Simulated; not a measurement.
AlPt:

```
Pt Al
1.0
     3.09155    0.00000    0.00000
     0.00000    3.09155    0.00000
     0.00000    0.00000    3.09155
Pt Al
1 1
Direct
  0.50000 0.50000 0.50000
  0.00000 0.00000 0.00000
```

Measurements of this composition are mostly on another form, of space group No. 198.

Base run:

```yaml
Program: an electronic-structure code
Functional: PBEsol
Potentials_or_basis: all-electron LAPW, scalar-relativistic
Cutoff: 229 eV
Density_cutoff: 917 eV
Basis_error_allowed: 0.001 eV/atom
k_mesh: 9 × 9 × 9
Occupations: fermi-dirac, width 0.05 eV
Spin: no spin polarisation
```

Its results: pressure -5.7 GPa.

Question: After a change of settings the same cell gave: pressure 10.9 GPa. Which change was it?
A. potentials or basis from all-electron LAPW, scalar-relativistic to all-electron PAW datasets made for the crystal
B. functional from PBEsol to r2SCAN
C. functional from PBEsol to BLYP
D. potentials or basis from all-electron LAPW, scalar-relativistic to all-electron LAPW, non-relativistic

Answer: D.

Caveats: relativity is left out, which matters for the heavier elements (some runs).

Not every run made on this cell is shown here.

Run times: 8 timed runs behind this (inputs of 2 atoms) took 7.5 to 13 s of wall time each (median 10 s), on one thread of various Arm Neoverse and Intel Xeon processors. The hosts were shared with other jobs. The program was a development build.
